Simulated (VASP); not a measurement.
Crystal: NbIr.

```xyz
2
Lattice="2.8503 0.0000 0.0000 0.0000 2.8503 0.0000 0.0000 0.0000 3.8610" Properties=species:S:1:pos:R:3 pbc="T T T"
Ir    0.0000    0.0000    0.0000
Nb    1.4252    1.4252    1.9305
```

- Program: VASP 6.6.1
- Task: relaxation of cell and atoms
- Functional: PBE
- Potentials or basis: VASP PAW PBE potentials, release 64 (Ir_sv_GW, Nb_sv_GW)
- Cutoff: 600 eV
- k mesh: 9 × 9 × 7
- Occupations: fermi-dirac, width 0.05 eV
- Spin: no spin polarisation

At the start: pressure 5.4 GPa; volume 15.68 Å³/atom.

Question: Where does the relaxation end?

Answer: Over 6 steps the energy falls by 5.5 meV/atom and the volume is 15.98 Å³/atom (+1.9 %); space group P4/mmm (No. 123, to 0.05 Å).

Step by step:
| step | energy change (eV) | largest force (eV/Å) | pressure (GPa) | volume (Å³) |
| --- | --- | --- | --- | --- |
| 1 | 0.0000 | 0.0000 | 5.41 | 31.37 |
| 2 | 0.0710 | 0.0000 | -13.15 | 33.83 |
| 3 | -0.0108 | 0.0000 | -0.24 | 32.00 |
| 4 | -0.0108 | 0.0000 | -0.04 | 31.98 |
| 5 | -0.0111 | 0.0000 | 0.08 | 31.96 |
| 6 | -0.0111 | 0.0000 | 0.10 | 31.96 |

Final structure:
```xyz
2
Lattice="2.8610 0.0000 0.0000 0.0000 2.8610 0.0000 0.0000 0.0000 3.9045" Properties=species:S:1:pos:R:3 pbc="T T T"
Ir    0.0000    0.0000    0.0000
Nb    1.4305    1.4305    1.9522
```

The PBE cell relaxation behind this (2 atoms in its input) needed 1.9 min of wall time on one MPI rank of Intel Xeon 6975P-C (Granite Rapids). Command: `mpirun -np 1 vasp_std > vasp.out`. The host was shared with other jobs.
